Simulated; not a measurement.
# Calculated with an electronic-structure code: Ga2S3, settings compared

The input file (plane waves):

```yaml
crystal:
  lattice:
    - [0.0, 6.409882, 0.0]
    - [5.566423, -3.204941, 0.0]
    - [3.642376, 0.0, -6.0214]
  atoms:
    - { symbol: Ga, position: [0.44447, 0.08426, 0.87488] }
    - { symbol: Ga, position: [0.63979, 0.08426, 0.37488] }
    - { symbol: Ga, position: [0.13232, 0.40052, 0.88441] }
    - { symbol: Ga, position: [0.2682, 0.40052, 0.38441] }
    - { symbol: S, position: [0.0811, 0.99, 0.0162] }
    - { symbol: S, position: [0.9089, 0.99, 0.5162] }
    - { symbol: S, position: [0.2453, 0.6756, 0.5001] }
    - { symbol: S, position: [0.4303, 0.6756, 0.0001] }
    - { symbol: S, position: [0.7581, 0.3482, 0.9916] }
    - { symbol: S, position: [0.5901, 0.3482, 0.4916] }
  symmetry: { tolerance: 0.0003 }
kpoints:
  mp_grid: { grid: [4, 4, 3], shift: [0, 0, 0] }
magnetization:
  spin_polarized: false
scf:
  occupations: { method: fermi_dirac }
hamiltonian:
  pseudopotentials: { kind: paw }
  xc: pbe
basis:
  ecutwfc: 420
output:
  forces: true
  stress: true
  eigenvalues: true
```

Launch command:

```bash
dft run input.yaml --threads 1 --pin off --max-ram 2560MiB --backend cpu --events-out ev --progress --plain --runs-dir out
```

Origin of the cell: a database entry, scaled a little.

The smearing width isn't typed, so it takes its default of 0.1 eV.

Output of this run (shortened):

```
SCF iter   1: F=—  HF=-20551.046012 eV  Δρ=8.97e-4  dr2=1.30e-3
SCF iter   2: F=—  HF=-20551.046943 eV  Δρ=5.19e-4  dr2=4.94e-4
SCF iter   3: F=—  HF=-20551.047420 eV  Δρ=1.73e-4  dr2=7.34e-5
SCF iter   4: F=—  HF=-20551.047398 eV  Δρ=6.65e-5  dr2=1.09e-5
SCF iter   5: F=—  HF=-20551.047402 eV  Δρ=2.87e-5  dr2=1.39e-6
SCF iter   6: F=—  HF=-20551.047401 eV  Δρ=8.73e-6  dr2=1.69e-7
SCF iter   7: F=-20551.047402 eV  HF=-20551.047402 eV  Δρ=2.64e-6  dr2=2.18e-8
SCF 1 converged in 7 iterations: F = -20551.047402 eV  dr2 = 2.18e-8
SCF converged after 7 iterations
Free energy (F): -20551.047402 eV
Harris-Foulkes:  -20551.047402 eV  (|F-HF|=1.94e-8)
Internal energy: -20551.047380 eV  (E = F + TS)
E sigma→0 (E₀):  -20551.047391 eV
Entropy (-TS):   -0.000022 eV (-0.002 meV/atom)
Fermi energy:    6.686330 eV
--- Per-component energies (eV) ---
  E_band       = -355.503161
  E_kinetic    = 1103.438073
  E_local      = -10085.144746  (includes V_loc(G=0)·N_el)
  E_nonlocal   = 1879.454707
  E_hartree    = 4596.070013
  E_xc         = -856.682405
  E_vxc        = -753.788610  (∫ρ·V_xc dr)
  E_paw        = -11567.372128  (= ΣΔE_a)
  E_vpaw       = -1691.598377  (= ΣTr[D̂ρ^β])
  E_aug_tail   = -0.000474  (compensation charges beyond the density's cutoff)
  E_ewald      = -5620.810420
  E_smearing   = -0.000022  (= −TS)
  Σ components = -20551.047402   (vs F -20551.047402, Δ=0.00e0)
--- Forces (eV/Å), atoms counted from 1 ---
  atom   1  Ga    -0.020546     0.062825    -0.008096
  atom   2  Ga    -0.020546    -0.062825    -0.008096
  atom   3  Ga     0.022821     0.024021    -0.016995
[… 2 lines left out …]
  atom   6  S     -0.129496     0.127761    -0.162984
  atom   7  S      0.019894    -0.153325     0.082452
  atom   8  S      0.019894     0.153325     0.082452
  atom   9  S      0.107353    -0.088188     0.105642
  atom  10  S      0.107353     0.088188     0.105642
  max |Σ_I F_I| component: 5.02e-5 eV/Å
--- Stress (GPa, compression-positive) ---
        2.899727       0.000000       0.200579
        0.000000       3.145945       0.000000
        0.200579       0.000000       2.990731
  P = ⅓ Tr σ = 3.0121 GPa (30.121 kbar)
```

The same input was run again with these changes:

1. `kpoints.mp_grid.grid` [4, 4, 3] → [5, 5, 4]
2. `scf.mixing.preconditioner` default → kerker
3. `kpoints.mp_grid.grid` [4, 4, 3] → [1, 1, 1]
4. `kpoints.mp_grid.grid` [4, 4, 3] → [6, 6, 4]

```tsv
run	end	SCF iterations	P (GPa)	max force component (eV/Å)	gap on mesh (eV)	moment (μB)	ΔE(σ→0) (meV/atom)
base	converged	7	3.01	0.163	1.85	–	0
1	converged	7	3.01	0.164	1.85	–	-0.14
2	converged	8	3.01	0.163	1.85	–	0.00
3	converged	8	4.89	0.458	1.78	–	244.72
4	converged	7	3.01	0.164	1.85	–	-0.15
```

Energies are compared only where functional, datasets, charge and starting cell are the same.

Not properties of the system: run 3 (too coarse or loose: `kpoints.mp_grid.grid` = [1, 1, 1]).

The base run took 7.2 s of wall time on 1 CPU thread(s) of a shared host, from the program's own first density.
